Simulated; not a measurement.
Notes on GaIr

```
Ir Ga
1.0
     2.98027    2.98027    0.00000
     2.98027   -2.98027    0.00000
     0.00000    0.00000    2.98027
Ir Ga
2 2
Direct
  0.00000 0.50000 0.50000
  0.50000 0.00000 0.50000
  0.00000 0.00000 0.00000
  0.50000 0.50000 0.00000
```

The numbers come from plane-wave PAW DFT: PBE, non-collinear spin, 420 eV, 6×6×9 Γ-centred k points, fermi-dirac occupations (width 0.1 eV). Nothing was relaxed.

The state carries no moments; the state need not be the lowest.

Contacts: Ir–Ga at 2.58 Å: least valence density 0.39 e/Å³ and ELF 0.33 there. Ir–Ir at 2.98 Å: least valence density 0.32 e/Å³ and ELF 0.36 there. Ga–Ga at 2.98 Å: least valence density 0.20 e/Å³ and ELF 0.23 there. These are pseudo-fields; inside the PAW spheres they differ from the all-electron ones.
Stress: The pressure is 20.0 GPa (compression positive), so with the atoms held at these fractions the cell would first expand.
Formation energy: -0.30 eV an atom against the elements' usual phases (free molecules for gases, crystals otherwise, with no correction for O₂ or N₂), so it is bound against them; other compounds may still compete. Relaxing would lower it.
Electronic structure: It is a metal, with about 1.1 states/eV a cell as the mean within 0.25 eV of the Fermi level, mostly Ir d (67 %) and Ga p (15 %).

Origin: a database entry at a rescaled volume. Caveats: atoms or cell far from equilibrium.

Run time: the run behind this (4 atoms in its input) took 1.8 min of wall time on 2 threads (processor not recorded). The program was a development build.
